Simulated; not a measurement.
Relaxing TiZn

The calculation used an electronic-structure code, DFT PBE, scalar-relativistic, plane waves, PAW. (420 eV cutoff, 14×14×14 k-mesh, Gaussian smearing of 0.10 eV, no spin polarisation)

What was changed: relaxed at 50 GPa.

Other phases may be more stable at this pressure.

Input:

```yaml
crystal:
  lattice:
    - [2.9073401521, 0.0, 0.0]
    - [0.0, 2.9073401521, 0.0]
    - [0.0, 0.0, 2.9073401521]
  atoms:
    - { symbol: Ti, position: [0.5, 0.5, 0.5] }
    - { symbol: Zn, position: [0.0, 0.0, 0.0] }
basis:
  ecutwfc: 420
kpoints:
  mp_grid: { grid: [14, 14, 14] }
hamiltonian:
  xc: pbe
scf:
  occupations: { method: gaussian, width: 0.1 }
output:
  forces: true
  stress: true
  eigenvalues: true
relax:
  adjacent_minimum: "off"
  f_tol: 0.008
  max_steps: 50
  cell: { stress_tol: 0.08, p_target: 50.0 }
```

F is the free energy. Steps run on the plane waves of an earlier cell, but the last one, and at times one on the way, on a freshly chosen basis, so a repeated geometry can differ a little in energy. The relaxation lowers the enthalpy F + PV at the target pressure, so F itself can rise.

Steps:

```csv
step,F − F(1) (eV),largest force component (eV/Å),V (Å³/atom),P (GPa)
1,0.0000,0.000,12.287,44.91
2,0.1528,0.000,12.032,51.16
3,0.1234,0.000,12.078,49.98
4,0.1237,0.000,12.078,49.98
```

Relaxed structure:

```
CELL_PARAMETERS angstrom
2.89076 0.00000 0.00000
0.00000 2.89076 0.00000
0.00000 0.00000 2.89076
ATOMIC_POSITIONS crystal
Ti 0.50000 0.50000 0.50000
Zn 0.00000 0.00000 0.00000
```

It takes space group Pm-3m (No. 221, cubic). Conventional cell: a = 2.891 Å, b = 2.891 Å, c = 2.891 Å, α = 90.00°, β = 90.00°, γ = 90.00°. Ti (site symmetry m-3m) is surrounded by 8 Zn at 2.50 Å. Zn (site symmetry m-3m) has 8 Ti at 2.50 Å as nearest neighbours.

The run converged. The run took of the order of 8 core-seconds.